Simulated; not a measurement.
## Re2C: do energies and stresses tell the same story?

All numbers below come from an electronic-structure code, DFT PBE, scalar-relativistic, plane waves, PAW.

Cutoff 420 eV; k points 12×12×4 on the computed 6-atom cell (Γ-centred); Gaussian smearing, width 0.10 eV; no spin polarisation.

Relaxed cell: P6_3/mmc, a = 2.859 Å, b = 2.859 Å, c = 9.892 Å, α = 90.00°, β = 90.00°, γ = 120.00°, 6 atoms in the primitive cell. Whether it is the stable form of this composition wasn't checked.

Energies at zero smearing and pressures from the stress tensor, at volumes with shape and atoms relaxed:
| V (Å³/atom) | E − E(first) (meV/atom) | P (GPa) |
| --- | --- | --- |
| 10.270 | 0.00 | 67.74 |
| 10.620 | -124.06 | 46.41 |
| 10.970 | -205.15 | 28.33 |
| 11.320 | -249.82 | 13.00 |
| 11.670 | -263.63 | 0.01 |
| 12.020 | -251.25 | -11.01 |
| 12.370 | -216.71 | -20.32 |
| 12.837 | -142.05 | -30.53 |

Check P = −dE/dV between neighbouring volumes, and get the bulk modulus from the pressures alone.

With 1 eV/Å³ = 160.2 GPa:
```json
{"middle V (Å³/atom)": "10.445", "−ΔE/ΔV (GPa)": "56.773", "mean P (GPa)": "57.072"}
{"middle V (Å³/atom)": "10.795", "−ΔE/ΔV (GPa)": "37.108", "mean P (GPa)": "37.368"}
{"middle V (Å³/atom)": "11.145", "−ΔE/ΔV (GPa)": "20.446", "mean P (GPa)": "20.665"}
{"middle V (Å³/atom)": "11.495", "−ΔE/ΔV (GPa)": "6.318", "mean P (GPa)": "6.503"}
{"middle V (Å³/atom)": "11.845", "−ΔE/ΔV (GPa)": "-5.667", "mean P (GPa)": "-5.500"}
{"middle V (Å³/atom)": "12.195", "−ΔE/ΔV (GPa)": "-15.803", "mean P (GPa)": "-15.665"}
{"middle V (Å³/atom)": "12.604", "−ΔE/ΔV (GPa)": "-25.626", "mean P (GPa)": "-25.427"}
```

The two differ by 0.30 GPa at most. The mean of two end pressures misses the average over a step by about ΔV² P″/12, up to 0.29 GPa here; with that taken off 0.02 GPa remains. Around V = 11.670 Å³/atom, the two neighbours give B = −V ΔP/ΔV = 11.670 × 24.01 / 0.700 = 400.1 GPa, against B0 = 397.6 GPa from the Birch–Murnaghan fit of the energies.

Spin–orbit coupling is left out, which can shift energies with elements as heavy as these.

Cost: 9 runs of about 3.9 core-minutes in all, on Intel Xeon Platinum 8581C (Emerald Rapids) (shared hosts).